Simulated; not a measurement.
Crystal: SnS2 (Berndtite-2T).

```xyz
3
Lattice="3.6390 0.0000 0.0000 -1.8195 3.1515 0.0000 0.0000 0.0000 5.8680" Properties=species:S:1:pos:R:3 pbc="T T T"
Sn   -0.0149   -0.0362    0.0265
S     1.7978    1.0480    4.3950
S     0.0082    2.1044    1.4353
```

The cell isn't the ideal one: atoms moved at random, drawn with an rms of 0.05 Å.

A run of the program on this cell left the log below. Logs are shortened: lines on timing, memory, paths and dates and some standing lists are left out, and cuts for length are marked.

```text
Warning: RAYON_NUM_THREADS=2 ignored (pool sized by the plan → 2); use --threads N
Engine: dft, aarch64-unknown-linux-gnu
Pseudopotentials: kind: paw
Pseudopotential: Sn, paw, valence charge 14, recommended cutoff 420 eV (normal), Sn.paw
Pseudopotential: S, paw, valence charge 6, recommended cutoff 420 eV (normal), S.paw
Functional definition: PBE
  parameter kappa = 0.804
  parameter beta = 0.06672455060314922
  exchange = pbe_x(kappa = kappa, mu = beta*pi^2/3)
  correlation = pbe_c(beta = beta)
Crystal: 3 atoms, lattice volume = 67.295 Å³
Basis set: ecut = 420 eV, 1315 PW (Γ), exchange–correlation on 50×50×80 points (8 copies of the dense FFT grid, shifted against one another)
Bands: 17, of which v1, the nominal top of the filled ones, is band 13 counted from 1 (12 counted from 0)
Symmetry: 1 space group operations
Space group: P1 (ITA 1), of the structure as read, at distance tolerance 4.1e-5 Å
k-points: 162 of 320 (time reversal used)
Non-local potential: Sn, projectors of the file, l = 0: 2, l = 1: 2, l = 2: 2, l = 3: 2
Non-local potential: S, projectors of the file, l = 0: 2, l = 1: 2, l = 2: 2
PAW form: soft (Blöchl's): semilocal exchange-correlation on the pseudo side does not see the compensation charge
PAW one-centre angular grid: Sn, 590 points (default); XC on 64 Gauss nodes
PAW one-centre angular grid: S, 110 points (default); XC on 64 Gauss nodes
Initial density: superposition of atomic densities (neutral atoms: chi_scale 0, normalization atom), corrected by the library's trained network
Initial wavefunctions: pseudopotential atomic-orbital guess
Functional: x = pbe(κ = 0.804, μ = 0.2195149727645171), c = pbe(β = 0.06672455060314922)
SCF iter   1: F=—  HF=-7829.365665 eV  |F-HF|=—  |Δ(HF+E_count)|=         —  Δρ=1.15e-3  dr2=7.37e-4  ethr=1.77e-3  ⟨swp⟩=6.3  Hψ=16425  notcnv=0
preconditioner: auto → Resta (q_TF=auto, 2.328 Å⁻¹)  ε∞=3.0  [insulator: Δε(μ)=1.454 eV  Ē_g=16.174 eV  σ=0.050 eV  W_gap=1.00  n_scr=22 (ndim 8)  ℏωp=23.1 eV  f_vac=0.023  D(μ)=0.00/eV (n_scr^D=0)  ε∞_Penn≈3.0]
SCF iter   2: F=—  HF=-7829.364870 eV  |F-HF|=—  |Δ(HF+E_count)|=   7.95e-4  Δρ=6.24e-4  dr2=2.69e-4  ethr=2.83e-6  ⟨swp⟩=2.0  Hψ=6158  notcnv=0
SCF iter   3: F=—  HF=-7829.365046 eV  |F-HF|=—  |Δ(HF+E_count)|=   1.76e-4  Δρ=3.83e-4  dr2=6.85e-5  ethr=1.04e-6  ⟨swp⟩=2.0  Hψ=4860  notcnv=0
SCF iter   4: F=—  HF=-7829.365065 eV  |F-HF|=—  |Δ(HF+E_count)|=   1.92e-5  Δρ=1.53e-4  dr2=1.15e-5  ethr=2.64e-7  ⟨swp⟩=2.0  Hψ=3789  notcnv=0
SCF iter   5: F=—  HF=-7829.365063 eV  |F-HF|=—  |Δ(HF+E_count)|=   2.28e-6  Δρ=4.30e-5  dr2=2.26e-6  ethr=4.41e-8  ⟨swp⟩=2.0  Hψ=4860  notcnv=0
SCF iter   6: F=—  HF=-7829.365062 eV  |F-HF|=—  |Δ(HF+E_count)|=   5.72e-7  Δρ=1.79e-5  dr2=2.39e-7  ethr=8.68e-9  ⟨swp⟩=2.1  Hψ=3478  notcnv=0
SCF iter   7: F=-7829.365062 eV  HF=-7829.365062 eV  |F-HF|=1.57e-8  |Δ(HF+E_count)|=   4.67e-8  Δρ=5.06e-6  dr2=1.94e-8  ethr=3.85e-10  ⟨swp⟩=9.1  Hψ=18351  notcnv=0
SCF 1 converged in 7 iterations: F = -7829.365062 eV  dr2 = 1.94e-8
  greatest PAW one-centre occupation: 0.993 electrons in one spin orbital (limit 2), on the Sn atom at site 0 (counted from 0), in its partial waves of l = 2
SCF converged after 7 iterations
Free energy (F): -7829.365062 eV
Harris-Foulkes:  -7829.365062 eV  (|F-HF|=1.57e-8)
Internal energy: -7829.365062 eV  (E = F + TS)
E sigma→0 (E₀):  -7829.365062 eV
Entropy (-TS):   -0.000000 eV (-0.000 meV/atom)
Fermi energy:    7.400899 eV
--- Per-component energies (eV) ---
  E_band       = -116.632213
  E_kinetic    = 402.238617
  E_local      = -1592.527165  (includes V_loc(G=0)·N_el)
  E_nonlocal   = 27.187239
  E_hartree    = 845.704072
  E_xc         = -575.351263
  E_vxc        = -269.632219  (∫ρ·V_xc dr)
  E_paw        = -5343.517873  (= ΣΔE_a)
  E_vpaw       = -375.308137  (= ΣTr[D̂ρ^β])
  E_aug_tail   = 0.000003  (compensation charges beyond the density's cutoff)
  E_ewald      = -1593.098692
  E_smearing   = -0.000000  (= −TS)
  E_closure    = -0.000000  (closes the sum)
  Σ components = -7829.365062   (vs F -7829.365062, Δ=0.00e0)
--- Forces (eV/Å), atoms counted from 1 ---
  atom   1  Sn     0.09365226     0.27141532    -0.83805525
  atom   2  S      0.04579589    -0.10369566    -0.00135507
  atom   3  S     -0.13944743    -0.16771799     0.83944750
  max |Σ_I F_I| component: 3.72e-5 eV/Å
--- Stress (GPa, compression-positive) ---
        5.168581       0.121943      -0.551635
        0.121943       4.921502      -0.177985
       -0.551635      -0.177984       5.002408
  P = ⅓ Tr σ = 5.0308 GPa (50.308 kbar)
--- Band table (eV; the first three rows and the last of 162) ---
  k-point 0: bands = ["-14.3250", "-14.3222", "-14.2764", "-14.2479", "-14.2476", "-7.3014", "-5.1350", "1.0356", "5.7710", "5.9224", "6.3052", "6.3918", "6.6600", "8.6317", "10.2784", "11.9974", "12.1206"]
  k-point 1: bands = ["-14.3250", "-14.3222", "-14.2763", "-14.2479", "-14.2476", "-7.2519", "-5.2552", "1.3459", "5.7546", "5.8976", "5.9477", "6.3486", "6.4238", "9.1232", "10.3188", "11.9101", "12.0263"]
  k-point 2: bands = ["-14.3250", "-14.3222", "-14.2762", "-14.2479", "-14.2476", "-7.1607", "-5.4533", "1.9793", "4.9300", "5.7344", "5.8657", "6.4084", "6.4732", "9.6403", "10.3901", "11.7768", "11.8827"]
  k-point 161: bands = ["-14.4085", "-14.2895", "-14.2871", "-14.2160", "-14.2115", "-5.2757", "-4.6672", "-0.4007", "1.8104", "4.1203", "4.7253", "5.9608", "6.0498", "8.1129", "11.2928", "12.3562", "13.0683"]
```

Question: What input gives this log?

Answer: Single point with PBE, no spin polarisation. The files as run (others can give the same):

input.yaml
```yaml
crystal:
  lattice:
    - [3.639, 0.0, 0.0]
    - [-1.8195, 3.1514664444, 0.0]
    - [0.0, 0.0, 5.868]
  atoms:
    - { symbol: Sn, position: [-0.009844, -0.011476, 0.00451] }
    - { symbol: S, position: [0.660315, 0.332552, 0.748974] }
    - { symbol: S, position: [0.336134, 0.667745, 0.244599] }
hamiltonian:
  xc: pbe
  pseudopotentials: { kind: paw }
kpoints:
  mp_grid: { grid: [8, 8, 5] }
scf:
  occupations: { method: fermi_dirac, width: 0.05 }
output:
  forces: true
  stress: true
  eigenvalues: true
  write_density: true
  write_potential: true
  elf: true
  volumetric_format: npy
```

Potentials or basis: built-in PAW.
Launch:
```bash
$ dft run input.yaml --threads 2 --pin off --max-ram 5120MiB --backend cpu --events-out ev --progress --plain --runs-dir out
```

Caveat: odd divisions of the mesh miss points on the zone boundary, where band edges often lie, so the gap on the mesh can be too wide; spin-orbit coupling is left out, which moves the levels of the heavy elements.
